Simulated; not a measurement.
# LiBiS₂: where the heat goes in a short trajectory

Computed with DFT PBE, scalar-relativistic, plane waves, PAW. Cutoff 420 eV, shifted (0.5, 0.5, 0.5 steps) 2×2×2 k-points, Fermi–Dirac smearing of 0.1 eV. The mesh is coarse. Spin–orbit coupling is left out, which can shift energies with elements as heavy as these. No spin polarisation.

16 atoms start on the lattice sites below (V = 357.5 Å³, 1.04 times the source cell's; static pressure -1.41 GPa, largest force component 0.03 eV/Å) with velocities drawn for 1200 K; Nosé–Hoover thermostat aiming at the same temperature, at which the real crystal may have melted, fixed cell, 53 steps of 3 fs.

```xyz
16
Lattice="2.8116 2.8116 -5.6524 2.8116 2.8116 5.6524 5.6231 -5.6231 0.0000" Properties=species:S:1:pos:R:3 pbc="T T T"
Li    0.0000    0.0000    0.0000
Li    5.6231    0.0000    0.0000
Li    5.6231   -2.8116    2.8262
Li    2.8116    0.0000   -2.8262
Bi    2.8116    0.0000    2.8262
Bi    5.6231   -2.8116   -2.8262
Bi    2.8116    2.8116    0.0000
Bi    2.8116   -2.8116    0.0000
S     8.4347    0.0000   -0.0246
S     2.8116    0.0000   -0.0246
S     2.8116    2.8116    2.8508
S     5.6231    0.0000   -2.8016
S     5.6231   -2.8116    0.0246
S     5.6231    2.8116    0.0246
S     2.8116    2.8116   -2.8508
S     5.6231    0.0000    2.8016
```

```csv
t (fs),T (K),kinetic energy (meV/atom),potential energy over the first frame (meV/atom),P with the kinetic part (GPa)
0.0,1200,145.4,0.0,-0.67
9.0,1113,134.9,10.4,-0.10
18.0,800,96.9,48.6,1.01
27.0,402,48.7,97.8,2.14
36.0,386,46.8,100.3,2.43
45.0,632,76.6,72.0,2.03
54.0,803,97.3,54.7,1.53
63.0,849,102.9,53.7,1.19
72.0,841,101.9,59.8,1.00
81.0,810,98.2,68.9,0.96
90.0,761,92.2,80.3,1.05
99.0,698,84.6,93.0,1.27
108.0,610,74.0,108.6,1.58
117.0,698,84.6,102.3,1.58
126.0,861,104.3,87.7,1.44
135.0,872,105.6,91.6,1.65
144.0,780,94.5,107.0,2.20
153.0,722,87.5,117.7,2.73
```

T counts 3N − 3 degrees of freedom. Means over every step of the second half, not only the rows shown: T = 757 K, kinetic energy 91.7 meV/atom, potential energy 96.8 meV/atom, P = 1.68 GPa.

Problem. Does the potential energy follow equipartition for harmonic vibrations?

Solution. In a harmonic crystal each vibration holds as much potential as kinetic energy on average, here 91.7 meV/atom. The run has 96.8, a ratio of 1.06. That is near one, as for a crystal vibrating about its sites. The time step adds a little: a Verlet scheme lowers a mode's mean kinetic energy against its potential energy by the factor 1 − (ωΔt)²/4. So short a run gives a rough mean. T is still well under the temperature that the thermostat aims for.

Problem. Split the rise of pressure into the kinetic part and the rest. Can a thermal Grüneisen parameter be estimated?

Solution. The program counts the kinetic part as N k_B T/V = 0.47 GPa. The pressure lies 3.08 GPa over the static one in all, so the forces add 2.62 GPa. For a harmonic mode with ω ∝ V^(−γ) and an amplitude that scales with the cell, the forces add (2γ − 2/3)U/V, which needs no equipartition; when U equals the kinetic energy K, this and the kinetic part 2K/(3V) sum to the Mie–Grüneisen γE_th/V. With U = N × 96.8 meV, γ = 1/3 + V ΔP_forces/(2U) = 2.22, for harmonic vibrations a mean over the modes weighted by their potential energy, for uniform scaling of the cell (in a layered or otherwise anisotropic crystal this differs from γ under hydrostatic pressure). Most solids fall between 1 and 3, and tetrahedral, framework and layered ones often lower; anharmonic motion and pressure swings in a cell of 16 atoms make this value uncertain by tenths or more. The mean pressure differs by 0.7 GPa between the two halves of this window, worth 0.5 in γ, so slow motion isn't averaged out and the value is a rough guess.

Wall times with 16 atoms in the input: PBE single point, 2.1 s; PBE dynamics run, 91 s. They ran on 4 threads (processor not recorded). Launch command: `dft run input.yaml --threads 4 --pin off --max-ram 5120MiB --backend cpu --events-out ev --progress --plain --runs-dir out`. Each time covers all that its run computed. The program was a development build.
